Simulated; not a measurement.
# TiCo2: starts and ends of a spin-polarised SCF, part 2 of 2

Is TiCo2 magnetic at this level, in which order, and do all starts find it? Single-point runs from several starts follow. System: TiCo2, its deposited structure (space group Fd-3m); the cell holds 6 atoms. Source: COD entry 1525441.

DFT PBE, PAW, plane waves, scalar-relativistic.

## 7. Parallel moments scaled by 0.1, plain SCF

The input, input.yaml:

```yaml
crystal:
  lattice:
    - [0.0, 3.352, 3.352]
    - [3.352, 0.0, 3.352]
    - [3.352, 3.352, 0.0]
  atoms:
    - { symbol: Co, position: [0.125, 0.125, 0.125], spin: 0.3 }
    - { symbol: Co, position: [0.625, 0.125, 0.125], spin: 0.3 }
    - { symbol: Co, position: [0.125, 0.125, 0.625], spin: 0.3 }
    - { symbol: Co, position: [0.125, 0.625, 0.125], spin: 0.3 }
    - { symbol: Ti, position: [0.5, 0.5, 0.5], spin: 0.1 }
    - { symbol: Ti, position: [0.75, 0.75, 0.75], spin: 0.1 }
magnetization:
  spin_polarized: true
hamiltonian:
  xc: pbe
  pseudopotentials: { kind: paw }
basis:
  ecutwfc: 420
kpoints:
  mp_grid: { grid: [6, 6, 6] }
scf:
  occupations: { method: fermi_dirac, width: 0.1 }
  lower_state_search: "off"
output:
  forces: true
  stress: true
```

Log, shortened:

```text
[... 11 lines as in an earlier run ...]
Bands: 57, of which v1, the nominal top of the filled ones, is band 46 counted from 1 (45 counted from 0)
[... 10 lines as in an earlier run ...]
Starting moments: Σ|m| = 1.4 μB on 6 of 6 sites
[... 2 lines as in an earlier run ...]
SCF iter   1: F=—  HF=-25510.261959 eV  |F-HF|=—  |Δ(HF+E_count)|=         —  Δρ=9.53e-2 (↑8.81e-2 ↓9.53e-2)  dr2=4.31e1  dr2_m=7.49e-2  M=0.690 μB ∫|m|=0.749 μB  β_m=0.30  ethr=3.10e-3  ⟨swp⟩=3.6  Hψ=5187  notcnv=0
[...]
[... 1 line as in an earlier run ...]
[...]
WARN: the starting moments were not kept: the SCF closed with an absolute magnetisation of 1.1e-4 μB, where they sum to 1.4 μB in size (6 sites). That is at most 0.1 of that sum. Measured as dr2_m measures the in/out step, that magnetisation stands 4.4e-9 eV from none, at or under the [...]
spin-set hold released at iteration 11 (site moments contracting): the magnetisation degrees of freedom join the quasi-Newton model from the next iteration; the mixer history was flushed
[...]
WARN: the starting moments were not kept: the SCF closed with an absolute magnetisation of 1.1e-4 μB, where they sum to 1.4 μB in size (6 sites). That is at most 0.1 of that sum. Measured as dr2_m measures the in/out step, that magnetisation stands 4.4e-9 eV from none, at or under the [...]
SCF iter  38: F=-25505.902424 eV  HF=-25505.902424 eV  |F-HF|=6.30e-8  |Δ(HF+E_count)|=   4.37e-9  Δρ=4.79e-6 (↑4.49e-6 ↓4.79e-6)  dr2=6.86e-8  dr2_m=5.10e-11  M=0.000 μB ∫|m|=0.000 μB  ethr=1.09e-10  ⟨swp⟩=2.0  Hψ=4280  notcnv=0
[...]
WARN: the starting moments were not kept: the SCF closed with an absolute magnetisation of 1.1e-4 μB, where they sum to 1.4 μB in size (6 sites). That is at most 0.1 of that sum. Measured as dr2_m measures the in/out step, that magnetisation stands 4.4e-9 eV from none, at or under the [...]
The SCF converged. Along the directions that its mixing steps explored, a Ritz value of the dielectric operator 1 − χ₀K read negative at each of the last 4 readings (its real part and the size of its imaginary part sum to between -0.031 and -0.030).
[...]
No search for a lower state was made along the close's negative reading: the deck asks for none (scf.lower_state_search: off) (following: asked_to_warn; scf.lower_state_search in the input reference).
SCF converged after 38 iterations
Magnetization: 0.0000 μB (46.0000 up, 46.0000 down)
Absolute magnetization: 0.0001 μB (∫|ρ↑−ρ↓|, with the PAW one-centre terms)
Spin contamination: 0.0000 ħ² per cell (⟨S²⟩ above its minimum at these occupations)
Per-site moments (μB) at R_I (Å): [(1.995859203141632e-5, 0.9777165463466391), (1.995859203143061e-5, 0.9777165463466391), (1.9958592031252365e-5, 0.9777165463466391), (1.9958592031414935e-5, 0.9777165463466391), (-1.3342210259397043e-5, 1.1464742744061027), (-1.3342210259201967e-5, [...]
Free energy (F): -25505.902424 eV
[...]
E sigma→0 (E₀):  -25505.755440 eV
Entropy (-TS):   -0.293969 eV (-48.995 meV/atom)
Fermi energy:    16.990517 eV
[... 28 lines left out: energy terms, forces, stress ...]
```

Caution: the run may have ended on a state that is not the lowest.

Wall time 16 s (2 threads of an Arm CPU, shared host); peak memory 0.43 GiB.

The run ends in the same state as step 4 (non-magnetic); it took 38 iterations.

## 8. Moments +---++ scaled by 0.5, plain SCF

The input, input.yaml:

```yaml
crystal:
  lattice:
    - [0.0, 3.352, 3.352]
    - [3.352, 0.0, 3.352]
    - [3.352, 3.352, 0.0]
  atoms:
    - { symbol: Co, position: [0.125, 0.125, 0.125], spin: 1.5 }
    - { symbol: Co, position: [0.625, 0.125, 0.125], spin: -1.5 }
    - { symbol: Co, position: [0.125, 0.125, 0.625], spin: -1.5 }
    - { symbol: Co, position: [0.125, 0.625, 0.125], spin: -1.5 }
    - { symbol: Ti, position: [0.5, 0.5, 0.5], spin: 0.5 }
    - { symbol: Ti, position: [0.75, 0.75, 0.75], spin: 0.5 }
magnetization:
  spin_polarized: true
hamiltonian:
  xc: pbe
  pseudopotentials: { kind: paw }
basis:
  ecutwfc: 420
kpoints:
  mp_grid: { grid: [6, 6, 6] }
scf:
  occupations: { method: fermi_dirac, width: 0.1 }
  lower_state_search: "off"
output:
  forces: true
  stress: true
```

Log, shortened:

```text
[... 22 lines as in an earlier run ...]
Starting moments: Σ|m| = 7 μB on 6 of 6 sites
[... 2 lines as in an earlier run ...]
SCF iter   1: F=—  HF=-25509.188032 eV  |F-HF|=—  |Δ(HF+E_count)|=         —  Δρ=1.28e-1 (↑1.28e-1 ↓9.60e-2)  dr2=3.77e1  dr2_m=3.93e0  M=-1.416 μB ∫|m|=3.071 μB  β_m=0.30  ethr=3.10e-3  ⟨swp⟩=3.9  Hψ=11079  notcnv=0  defer=14
[...]
[... 1 line as in an earlier run ...]
[...]
spin-set hold released at iteration 9 (site moments contracting): the magnetisation degrees of freedom join the quasi-Newton model from the next iteration; the mixer history was flushed
[...]
SCF iter  32: F=-25505.919461 eV  HF=-25505.919461 eV  |F-HF|=7.57e-8  |Δ(HF+E_count)|=   4.77e-9  Δρ=6.79e-6 (↑6.79e-6 ↓4.16e-6)  dr2=8.15e-8  dr2_m=1.73e-9  M=-2.115 μB ∫|m|=3.873 μB  ethr=8.27e-11  ⟨swp⟩=2.0  Hψ=9027  notcnv=0
[...]
SCF converged after 32 iterations
Magnetization: -2.1150 μB (44.9425 up, 47.0575 down)
Absolute magnetization: 3.8727 μB (∫|ρ↑−ρ↓|, with the PAW one-centre terms)
Spin contamination: 0.3164 ħ² per cell (⟨S²⟩ above its minimum at these occupations)
Per-site moments (μB) at R_I (Å): [(-0.7445205615522001, 0.9777165463466391), (-0.7444879811128641, 0.9777165463466391), (-0.7444879811128643, 0.9777165463466391), (-0.7444879811128645, 0.9777165463466391), (0.30375938694307125, 1.1464742744061027), (0.3037593869430714, 1.1464742744061027)]
Free energy (F): -25505.919461 eV
[...]
E sigma→0 (E₀):  -25505.777886 eV
Entropy (-TS):   -0.283151 eV (-47.192 meV/atom)
Fermi energy:    17.033251 eV
[... 28 lines left out: energy terms, forces, stress ...]
```

Run time: 25 s. Hardware: 2 threads of an Arm CPU, shared host; peak memory 0.52 GiB.

The run ends in the same state as step 2 (ferrimagnetic); it took 32 iterations.

## 9. Opposed moments +-+--+, plain SCF

The input, input.yaml:

```yaml
crystal:
  lattice:
    - [0.0, 3.352, 3.352]
    - [3.352, 0.0, 3.352]
    - [3.352, 3.352, 0.0]
  atoms:
    - { symbol: Co, position: [0.125, 0.125, 0.125], spin: 3.0 }
    - { symbol: Co, position: [0.625, 0.125, 0.125], spin: -3.0 }
    - { symbol: Co, position: [0.125, 0.125, 0.625], spin: 3.0 }
    - { symbol: Co, position: [0.125, 0.625, 0.125], spin: -3.0 }
    - { symbol: Ti, position: [0.5, 0.5, 0.5], spin: -1.0 }
    - { symbol: Ti, position: [0.75, 0.75, 0.75], spin: 1.0 }
magnetization:
  spin_polarized: true
hamiltonian:
  xc: pbe
  pseudopotentials: { kind: paw }
basis:
  ecutwfc: 420
kpoints:
  mp_grid: { grid: [6, 6, 6] }
scf:
  occupations: { method: fermi_dirac, width: 0.1 }
  lower_state_search: "off"
output:
  forces: true
  stress: true
```

Log, shortened:

```text
[... 12 lines as in an earlier run ...]
Symmetry: 4 space group operations
Space group: Imm2 (ITA 44), of the structure as read, at distance tolerance 4.2e-5 Å
Magnetic group: BNS 109.242 (UNI 902), of the structure as read, at distance tolerance 4.2e-5 Å
k-points: 46 of 216 (time reversal used)
[... 6 lines as in an earlier run ...]
Starting moments: Σ|m| = 14 μB on 6 of 6 sites
Starting magnetic order: altermagnet, d-wave, planar spin-momentum locking; spin-degenerate planes through Γ normal to [1 -1 -1], [1 -1 1] of the run's lattice
[... 2 lines as in an earlier run ...]
SCF iter   1: F=—  HF=-25505.577475 eV  |F-HF|=—  |Δ(HF+E_count)|=         —  Δρ=1.68e-1 (↑1.68e-1 ↓1.68e-1)  dr2=2.37e1  dr2_m=1.67e1  M=0.000 μB ∫|m|=5.649 μB  β_m=0.30  ethr=3.10e-3  ⟨swp⟩=4.1  Hψ=17559  notcnv=0  defer=211
[...]
[... 1 line as in an earlier run ...]
[...]
WARN: the starting moments were not kept: the SCF closed with an absolute magnetisation of 8.6e-5 μB, where they sum to 14 μB in size (6 sites). That is at most 0.1 of that sum. Measured as dr2_m measures the in/out step, that magnetisation stands 4.5e-9 eV from none, at or under the [...]
WARN: the starting moments were not kept: the SCF closed with an absolute magnetisation of 8.6e-5 μB, where they sum to 14 μB in size (6 sites). That is at most 0.1 of that sum. Measured as dr2_m measures the in/out step, that magnetisation stands 4.5e-9 eV from none, at or under the [...]
The SCF converged. Along the directions that its mixing steps explored, a Ritz value of the dielectric operator 1 − χ₀K read negative at each of the last 4 readings (its real part and the size of its imaginary part sum to between -0.031 and -0.031).
[...]
No search for a lower state was made along the close's negative reading: the deck asks for none (scf.lower_state_search: off) (following: asked_to_warn; scf.lower_state_search in the input reference).
SCF converged after 41 iterations
Magnetization: 0.0000 μB (46.0000 up, 46.0000 down)
Absolute magnetization: 0.0001 μB (∫|ρ↑−ρ↓|, with the PAW one-centre terms)
Spin contamination: 0.0000 ħ² per cell (⟨S²⟩ above its minimum at these occupations)
Per-site moments (μB) at R_I (Å): [(2.872423756468663e-5, 0.9777165463466391), (4.176824168745574e-6, 0.9777165463466391), (2.8724237564718804e-5, 0.9777165463466391), (4.17682416883292e-6, 0.9777165463466391), (-7.145582871894096e-6, 1.1464742744061027), (-6.192180234271643e-6, [...]
Free energy (F): -25505.902424 eV
[...]
E sigma→0 (E₀):  -25505.755443 eV
Entropy (-TS):   -0.293963 eV (-48.994 meV/atom)
Fermi energy:    16.990499 eV
[... 28 lines left out: energy terms, forces, stress ...]
```

Caution: the run may have ended on a state that is not the lowest.

Run time: 96 s. Hardware: 2 threads of an Arm CPU, shared host; peak memory 0.59 GiB.

This is the state of step 4 again (non-magnetic), after 41 iterations.

## 10. A moment on one site alone, plain SCF

The input, input.yaml:

```yaml
crystal:
  lattice:
    - [0.0, 3.352, 3.352]
    - [3.352, 0.0, 3.352]
    - [3.352, 3.352, 0.0]
  atoms:
    - { symbol: Co, position: [0.125, 0.125, 0.125] }
    - { symbol: Co, position: [0.625, 0.125, 0.125] }
    - { symbol: Co, position: [0.125, 0.125, 0.625], spin: 3.0 }
    - { symbol: Co, position: [0.125, 0.625, 0.125] }
    - { symbol: Ti, position: [0.5, 0.5, 0.5] }
    - { symbol: Ti, position: [0.75, 0.75, 0.75] }
magnetization:
  spin_polarized: true
hamiltonian:
  xc: pbe
  pseudopotentials: { kind: paw }
basis:
  ecutwfc: 420
kpoints:
  mp_grid: { grid: [6, 6, 6] }
scf:
  occupations: { method: fermi_dirac, width: 0.1 }
  lower_state_search: "off"
output:
  forces: true
  stress: true
```

Log, shortened:

```text
[... 22 lines as in an earlier run ...]
Starting moments: Σ|m| = 3 μB on 1 of 6 sites
[... 2 lines as in an earlier run ...]
SCF iter   1: F=—  HF=-25509.372449 eV  |F-HF|=—  |Δ(HF+E_count)|=         —  Δρ=1.22e-1 (↑1.22e-1 ↓9.68e-2)  dr2=4.09e1  dr2_m=2.62e0  M=1.836 μB ∫|m|=2.348 μB  β_m=0.30  ethr=3.10e-3  ⟨swp⟩=3.7  Hψ=10348  notcnv=0
[...]
[... 1 line as in an earlier run ...]
[...]
spin-set hold released at iteration 10 (the charge has settled, or the pull on large starting moments outlasts its swing): the magnetisation degrees of freedom join the quasi-Newton model from the next iteration; the mixer history was flushed
[...]
SCF iter  31: F=-25505.919461 eV  HF=-25505.919461 eV  |F-HF|=2.64e-8  |Δ(HF+E_count)|=   5.02e-9  Δρ=3.92e-6 (↑3.09e-6 ↓3.92e-6)  dr2=2.84e-8  dr2_m=6.06e-10  M=2.115 μB ∫|m|=3.873 μB  ethr=1.09e-10  ⟨swp⟩=3.3  Hψ=9908  notcnv=0
[...]
SCF converged after 31 iterations
Magnetization: 2.1149 μB (47.0574 up, 44.9426 down)
Absolute magnetization: 3.8726 μB (∫|ρ↑−ρ↓|, with the PAW one-centre terms)
Spin contamination: 0.3164 ħ² per cell (⟨S²⟩ above its minimum at these occupations)
Per-site moments (μB) at R_I (Å): [(0.7444614059287066, 0.9777165463466391), (0.7444614059287078, 0.9777165463466391), (0.7444944487257733, 0.9777165463466391), (0.7444614059287079, 0.9777165463466391), (-0.30375168690591414, 1.1464742744061027), (-0.3037516869059148, 1.1464742744061027)]
Free energy (F): -25505.919461 eV
[...]
E sigma→0 (E₀):  -25505.777888 eV
Entropy (-TS):   -0.283147 eV (-47.191 meV/atom)
Fermi energy:    17.033221 eV
[... 28 lines left out: energy terms, forces, stress ...]
```

It took 24 s on 2 threads of an Arm CPU, shared host; peak memory 0.51 GiB.

Nothing new: the 31 iterations lead to the state found in step 2 (ferrimagnetic).

## 11. Comparing the starts

```tsv
step	iterations	state	moments of Co1 Co2 Co3 Co4 Ti5 Ti6 (μB)	total (μB)	gap (eV)	pressure (GPa)	above lowest (meV/atom)
2	24	1	0.74 0.74 0.74 0.74 -0.30 -0.30	2.11	none	-3.5	0.0
3	31	1	-0.74 -0.74 -0.74 -0.74 0.30 0.30	-2.11	none	-3.5	0.0
4	7	2	0.00 0.00 0.00 0.00 0.00 0.00	0.00	none	-5.4	2.8
5	22	1	0.74 0.74 0.74 0.74 -0.30 -0.30	2.11	none	-3.5	0.0
6	24	1	0.74 0.74 0.74 0.74 -0.30 -0.30	2.12	none	-3.5	0.0
7	38	2	0.00 0.00 0.00 0.00 0.00 0.00	0.00	none	-5.4	2.8
8	32	1	-0.74 -0.74 -0.74 -0.74 0.30 0.30	-2.11	none	-3.5	0.0
9	41	2	0.00 0.00 0.00 0.00 0.00 0.00	0.00	none	-5.4	2.8
10	31	1	0.74 0.74 0.74 0.74 -0.30 -0.30	2.11	none	-3.5	0.0
```

States are numbered from the lowest. Starts by step: 2 parallel moments, plain SCF; 3 opposed moments +---++, plain SCF; 4 no spin polarisation; 5 spin on, no moments given (the program may seed its own), plain SCF; 6 opposed moments ++++--, plain SCF; 7 parallel moments scaled by 0.1, plain SCF; 8 moments +---++ scaled by 0.5, plain SCF; 9 opposed moments +-+--+, plain SCF; 10 a moment on one site alone, plain SCF.

The 9 runs of this session took 3.7 min in all, from 2.1 s to 96 s each.

Decimal logarithm of the largest residual (eV) by iteration, counted through all cycles of a run (7 of the 9 runs):

```tsv
iteration	step 2	step 3	step 4	step 5	step 6	step 7	step 9
1	1.3	1.4	-3.0	0.7	1.3	1.6	1.4
2	0.7	1.0	-3.4	0.1	0.6	1.2	0.7
3	0.8	1.0	-4.3	0.5	0.6	0.9	0.8
4	0.7	0.5	-5.3	1.7	0.4	1.3	0.7
5	1.2	0.1	-5.6	1.1	1.2	0.8	1.2
8	-0.4	-0.1	-	0.4	-0.6	-3.4	0.0
12	-0.7	-0.5	-	-1.2	-0.9	-3.7	-0.4
16	-2.2	-1.6	-	-2.9	-2.3	-3.1	-0.6
19	-3.5	-2.3	-	-5.3	-4.0	-3.4	-0.9
23	-5.8	-4.8	-	-	-5.8	-3.8	-2.0
26	-	-6.7	-	-	-	-3.8	-6.4
30	-	-6.5	-	-	-	-4.0	-5.1
34	-	-	-	-	-	-5.8	-7.4
37	-	-	-	-	-	-6.8	-8.3
41	-	-	-	-	-	-	-8.9
```

## 12. Results

This closing draws on all 2 parts.

```
                      quantity                                                              value
               distinct states                                            2 from 9 converged runs
lowest state from plain starts                                                      ferrimagnetic
                   its moments  Co1 -0.74, Co2 -0.74, Co3 -0.74, Co4 -0.74, Ti5 0.30, Ti6 0.30 μB
                  total moment                                                  -2.11 μB per cell
             gap on the k-mesh                                                               none
                      pressure                                                           -3.5 GPa
                 largest force                                                         0.000 eV/Å
                    next state                                  non-magnetic, 2.8 meV/atom higher
```

What this shows: The 9 converged runs end in 2 distinct states. Switching spin polarisation off costs 2.8 meV/atom in free energy, smearing entropy included. A lower state than any found can't be excluded.
